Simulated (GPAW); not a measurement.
Runs of GPAW 26.7.0 on Zn. It takes space group P6_3/mmc (No. 194, hexagonal). The conventional cell has a = 2.670 Å, b = 2.670 Å, c = 4.966 Å, α = 90.00°, β = 90.00°, γ = 120.00°. Zn (site symmetry -6m2) has 12 Zn at 2.67 to 2.92 Å as nearest neighbours. 

```csv
task,level,potentials or basis,cell,k mesh,cutoff (eV),maxiter,optimizer,fmax,max steps,target pressure,gap on the mesh (eV),pressure (GPa)
single point,r2SCAN,"GPAW PAW data sets (gpaw-data 1.2.1), pw",as given,9 × 9 × 5,500,120,-,-,-,-,none,(a)
relaxation of cell and atoms,PBEsol,"PAW data sets generated in the run's folder for this functional, pw",relaxed to 2 GPa,8 × 8 × 4,600,150,BFGS,0.02 eV/Å,60,2 GPa,none,1.9
relaxation of cell and atoms,PBEsol,"PAW data sets generated in the run's folder for this functional, pw",relaxed to 20 GPa,8 × 8 × 4,600,150,BFGS,0.02 eV/Å,60,20 GPa,none,19.9
relaxation of cell and atoms,PBEsol,"PAW data sets generated in the run's folder for this functional, pw",relaxed to 10 GPa,8 × 8 × 4,600,150,BFGS,0.02 eV/Å,60,10 GPa,none,9.9
relaxation of cell and atoms,PBEsol,"PAW data sets generated in the run's folder for this functional, pw",relaxed to 30 GPa,8 × 8 × 4,600,150,BFGS,0.02 eV/Å,60,30 GPa,none,30.0
relaxation of cell and atoms,LDA,"the program's PAW data sets (release 1.2.1) made for this functional, pw",relaxed,8 × 8 × 4,600,150,FIRE,0.01 eV/Å,60,-,none,0.1
relaxation of cell and atoms,PBEsol,"PAW data sets generated in the run's folder for this functional, pw",relaxed to 5 GPa,8 × 8 × 4,600,150,BFGS,0.02 eV/Å,60,5 GPa,none,5.0
band structure,LDA,"the program's PAW data sets (release 1.2.1) made for this functional, pw",as given,8 × 8 × 4,600,150,-,-,-,-,-,-9.3
```

Alike in all rows: no spin polarisation; smearing fermi-dirac 0.05 eV.

**Question.** Fill in the values left out.

**Answer.** (a) -4.8.

Caveats: the real-space grid changes only in steps as the cell moves (some runs); the cutoff is short for stress and forces, so pressures can be off by a GPa or more (some runs); the PAW data sets were made with another functional, which shifts forces and pressure a little (some runs).

A gap of «none» marks a metal or a gap under the smearing width.

Runs at the PBE level aren't shown here.

Wall-clock times with 2 atoms in the input: LDA band structure, 26 s; r2SCAN single point, 42 s; PBEsol cell relaxation (5 runs), 86 s to 2 min each; LDA cell relaxation, 4.7 min. They ran on one thread of Arm Neoverse V1 or Intel Xeon Platinum 8375C (Ice Lake). The times give a sense of scale, and aren't a controlled comparison. The hosts were shared with other jobs, which can slow a run.
